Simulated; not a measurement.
## ZrB: the effect of target pressure

The system is ZrB.

```
Zr B
1.0
     0.00000    2.32500    2.32500
     2.32500    0.00000    2.32500
     2.32500    2.32500    0.00000
Zr B
1 1
Direct
  0.00000 0.00000 0.00000
  0.50000 0.50000 0.50000
```

Alike in all runs:

| Property | Result |
| --- | --- |
| Program | unnamed code |
| Task | relaxation of cell and atoms |
| Functional | PBEsol |
| Potentials or basis | all-electron LAPW, scalar-relativistic |
| Basis error allowed | 0.001 eV/atom |
| k mesh | 10 × 10 × 10 |
| Occupations | fermi-dirac, width 0.05 eV |
| Spin | no spin polarisation |

Each run relaxes the cell or the atoms first.

**Question.** One run gave: relaxed volume 14.37 Å³/atom. Which target pressure did it use?
A. 30 GPa
B. 0 GPa
C. 5 GPa
D. 20 GPa
E. 10 GPa

**Answer.** B.

| target pressure | relaxed volume (Å³/atom) |
| --- | --- |
| 0 GPa | 14.37 |
| 5 GPa | 13.97 |
| 10 GPa | 13.62 |
| 20 GPa | 13.02 |
| 30 GPa | 12.53 |

Runs at the PBE level aren't shown here.

Timing: 5 timed runs behind this (PBEsol cell relaxation; inputs of 2 atoms) needed 15 to 23 s of wall time each (median 20 s), on one thread of Arm Neoverse V2. The hosts were shared, and the program was a development build.
